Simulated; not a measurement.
One structure, 4 elements: LiH, NaH, RbH, CsH

Plane-wave DFT with scalar-relativistic PAW potentials, cutoff 420 eV, Γ-centred meshes chosen by cell and gap, Gaussian smearing with energies taken to zero width. Every cell was relaxed (cell and atoms) in a run of its own, within the symmetry of its start. Functional: LDA.

All members share space group Fm-3m and the same sites; only the element on one set of sites changes (Li, Na, Rb, Cs). Members needn't be the stable form of their composition. Energies over the elements, where given, are against the elements' standard states in the same functional (H₂, N₂, O₂ and halogens uncorrected, Hg as a solid). The first member:

Space group Fm-3m (No. 225). a = 3.911 Å, b = 3.911 Å, c = 3.911 Å, α = 90.00°, β = 90.00°, γ = 90.00°
| atom | site | symmetry | x | y | z |
| --- | --- | --- | --- | --- | --- |
| Li | 4a | m-3m | 0.0000 | 0.0000 | 0.0000 |
| H | 4b | m-3m | 0.5000 | 0.0000 | 0.0000 |

How do size, gap and binding change down the group?

| compound | V (Å³/atom) | a (Å) | gap on mesh (eV) | energy over elements (eV/atom) |
| --- | --- | --- | --- | --- |
| LiH | 7.48 | 3.911 | 2.54 | -0.548 |
| NaH | 12.90 | 4.691 | 3.55 | -0.300 |
| RbH | 24.27 | 5.791 | 2.43 | -0.275 |
| CsH | 28.40 | 6.102 | 1.75 | -0.291 |

Over the series the volume grows at each step down the group; the gap has no steady trend; binding against the elements is strongest for Li.

Spin-orbit coupling is left out, which matters for the bands of heavy elements.

Timing: 9 timed runs behind this took 0.42 to 5.2 s of wall time each (median 2.4 s), on 1 to 4 threads of various Arm Neoverse processors (where recorded). Some hosts were shared, so the times are rough. The program was a development build.
